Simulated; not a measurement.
TaF3 at 15 GPa (stress–strain coefficients): relaxed-ion elastic tensor

These are results of an electronic-structure code, DFT PBEsol, scalar-relativistic, plane waves, PAW, not measurements. Plane waves to 420 eV; Γ-centred k mesh 10×10×10; Fermi-Dirac smearing of 0.15 eV. No spin polarisation.

The cell, relaxed at 15 GPa:
```yaml
crystal:
  lattice:
    - [3.94128, 0.00000, 0.00000]
    - [0.00000, 3.94128, 0.00000]
    - [0.00000, 0.00000, 3.94128]
  atoms:
    - { symbol: Ta, position: [0.00000, 0.00000, 0.00000] }
    - { symbol: F, position: [0.50000, 0.00000, 0.00000] }
    - { symbol: F, position: [0.00000, 0.50000, 0.00000] }
    - { symbol: F, position: [0.00000, 0.00000, 0.50000] }
```

In a metal, frequencies and elastic constants depend on the k mesh and the smearing, soft modes and shear constants most. Spin–orbit coupling is left out, which matters for heavy elements. Other phases may be more stable at this pressure. A semilocal functional can close a gap that the real compound has.

(1) Give the relaxed-ion elastic constants (GPa, Voigt order xx yy zz yz xz xy, on the axes of the cell above).

(2) Is the crystal stable against homogeneous strain?

## Answers

(1)
C11 = 432.9, C12 = 49.7, C13 = 49.7, C22 = 432.9, C23 = 49.7, C33 = 432.9, C44 = -27.5, C55 = -27.5, C66 = -27.5 GPa; the others vanish.

(2) No: the tensor has an eigenvalue of -27.5 GPa, so some strain lowers the energy.

Cost: 1 run of about 0.89 core-minutes, on Arm Neoverse V2 (shared hosts).